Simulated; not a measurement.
# Structure optimisation: lithium, bcc

Level of theory: DFT, RPBE, plane waves (420 eV) with PAW, scalar-relativistic. The PAW files were generated under PBE, with cores re-solved for the functional.

k-point mesh 13×13×13, Fermi-Dirac smearing 0.1 eV, no spin polarisation. Cell and atoms relax.

Starting structure:

```yaml
crystal:
  lattice:
    - [-1.75465, 1.75465, 1.75465]
    - [1.75465, -1.75465, 1.75465]
    - [1.75465, 1.75465, -1.75465]
  atoms:
    - { symbol: Li, position: [0.0, 0.0, 0.0] }
hamiltonian:
  xc: rpbe
  pseudopotentials:
    kind: paw
    paw:
      Li: "pseudopotentials/Li.paw"
basis:
  ecutwfc: 420
  fft_grid_basis: typed
kpoints:
  mp_grid: { grid: [13, 13, 13], shift: [0, 0, 0] }
magnetization:
  spin_polarized: false
scf:
  occupations: { method: fermi_dirac, width: 0.1 }
relax:
  max_steps: 60
  f_tol: 0.01
  cell: {}
```

The pressure at the start is -0.3 GPa. By how much does the volume change?

From 21.61 to 21.06 Å³ per atom, -2.5 %. The final cell has a = 3.479 Å.

How much energy does the relaxation gain?

0.6 meV per atom.

Cost: a run of the RPBE relaxation behind this needed 1.1 s of wall time on 4 threads (processor not recorded). The program was a development build.
